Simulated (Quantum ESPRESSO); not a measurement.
MgTe:

```
Te Mg
1.0
     0.00000    2.97240    2.97240
     2.97240    0.00000    2.97240
     2.97240    2.97240    0.00000
Te Mg
1 1
Direct
  0.50000 0.50000 0.50000
  0.00000 0.00000 0.00000
```

The cell comes from a database or a generator and needn't be the stable form of this composition.

| Quantity | Value |
| --- | --- |
| Program | Quantum ESPRESSO 7.5 |
| Task | phonons |
| Functional | LDA |
| Potentials or basis | JTH 2.0 LDA |
| Cutoff | 707 eV |
| Density cutoff | 4245 eV |
| k mesh | 6 × 6 × 6, shifted |
| Occupations | fermi-dirac, width 0.05 eV |
| Spin | no spin polarisation |
| Form of the LDA correlation | PW92 |
| Mixing beta | 0.5 |
| Most SCF iterations | 120 |
| SCF threshold | 4e-10 Ry |

The first run showed a gap, so the response started from a second, tighter run with fixed occupations.

Problem. What is the highest optical frequency at the zone centre, leaving out the macroscopic field of polar modes?

Solution. 134 cm⁻¹, a mode of symmetry T1u (IR). With the field the highest mode lies at 237 cm⁻¹.

Optical modes at Γ, degenerate ones joined, polar ones without the macroscopic field:
| cm⁻¹ | components | symmetry | active in | IR intensity, summed ((D/Å)²/amu) |
| --- | --- | --- | --- | --- |
| 134 | 3 | T1u | IR | 25.59 |

Zone-centre frequencies without and with the macroscopic field along z (cm⁻¹):
```
                optical modes in rising order
       without                    134 134 134
with the field                    134 134 237
```

Born effective charge tensors (e):
atom 1, Te
```
-2.75  0.00  0.00
 0.00 -2.75  0.00
 0.00  0.00 -2.75
```
atom 2, Mg
```
2.74 0.00 0.00
0.00 2.74 0.00
0.00 0.00 2.74
```

Caveat: the mesh is thin for the dielectric tensor, Born charges and intensities, which usually come out too large.

Time and hardware: the LDA phonon run behind this needed 9.4 min on one thread of Arm Neoverse V2. The host was shared with other jobs, which can slow a run.
